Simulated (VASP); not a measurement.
Runs of VASP 6.6.1 on SiC (Moissanite 3C). It takes space group F-43m (No. 216, cubic). Conventional cell: a = 4.358 Å, b = 4.358 Å, c = 4.358 Å, α = 90.00°, β = 90.00°, γ = 90.00°. Around Si (site symmetry -43m) lie 4 C at 1.89 Å. Around C (site symmetry -43m) lie 4 Si at 1.89 Å. 

```csv
task,level,cell,k mesh,cutoff (eV),smearing,target pressure,grid for exact exchange (PRECFOCK),exchange at q = 0,share of exact exchange,mesh quality,gap on the mesh (eV),pressure (GPa)
relaxation of cell and atoms,PBE,relaxed to 5 GPa,10 × 10 × 10,600,fermi-dirac 0.05 eV,5 GPa,-,-,-,not flagged,1.35,5.0
band structure,PBE-EpsX,as given,5 × 5 × 5,520,fermi-dirac 0.05 eV,-,Fast,default,0.1429,coarse,-,0.3
band structure,B3LYP,as given,5 × 5 × 5,520,fermi-dirac 0.05 eV,-,Normal,default,-,coarse,-,3.0
band structure,SCAN0,as given,5 × 5 × 5,520,fermi-dirac 0.05 eV,-,Fast,default,-,coarse,-,-4.2
relaxation of cell and atoms,PBE,relaxed to 2 GPa,10 × 10 × 10,600,fermi-dirac 0.05 eV,2 GPa,-,-,-,not flagged,(b),2.0
relaxation of cell and atoms,PBE,relaxed to 20 GPa,10 × 10 × 10,600,fermi-dirac 0.05 eV,20 GPa,-,-,-,not flagged,1.29,20.0
relaxation of cell and atoms,PBE,relaxed to 10 GPa,10 × 10 × 10,600,fermi-dirac 0.05 eV,10 GPa,-,-,-,not flagged,1.33,10.0
band structure,r2SCAN50,as given,5 × 5 × 5,520,fermi-dirac 0.05 eV,-,Fast,default,-,coarse,-,-7.2
band structure,r2SCANh,as given,5 × 5 × 5,520,fermi-dirac 0.05 eV,-,Fast,default,-,coarse,-,(c)
relaxation of cell and atoms,PBE,relaxed to 30 GPa,10 × 10 × 10,600,fermi-dirac 0.05 eV,30 GPa,-,-,-,not flagged,(a),30.0
```

Alike in all rows: potentials or basis VASP PAW PBE potentials, release 64 (Si, C); no spin polarisation.

Question: Estimate the missing entries.

Answer: (a) 1.26; (b) 1.36; (c) -1.8.

Caveats: some runs use coarse meshes; the cell is relaxed towards a set pressure, so the enthalpy falls and the energy may rise (some runs); an unscreened hybrid on a path of extra k points without a Coulomb cutoff has errors near the mesh points, so the bands along the path aren't reliable (some runs); the PAW data sets were made with another functional, which shifts forces and pressure a little (some runs).

A k mesh can miss the band edges.

Wall time of the runs with 2 atoms in the input: PBE cell relaxation (5 runs), 14 to 29 s each; r2SCANh band structure, 2.6 min; PBE-EpsX band structure, 2.6 min; SCAN0 band structure, 2.7 min; B3LYP band structure, 5.6 min; r2SCAN50 band structure, 5.8 min. They ran on one MPI rank of various Intel Xeon processors. Launch command: `mpirun -np 1 vasp_std > vasp.out`. The times give a sense of scale, and aren't a controlled comparison. The hosts were shared with other jobs.
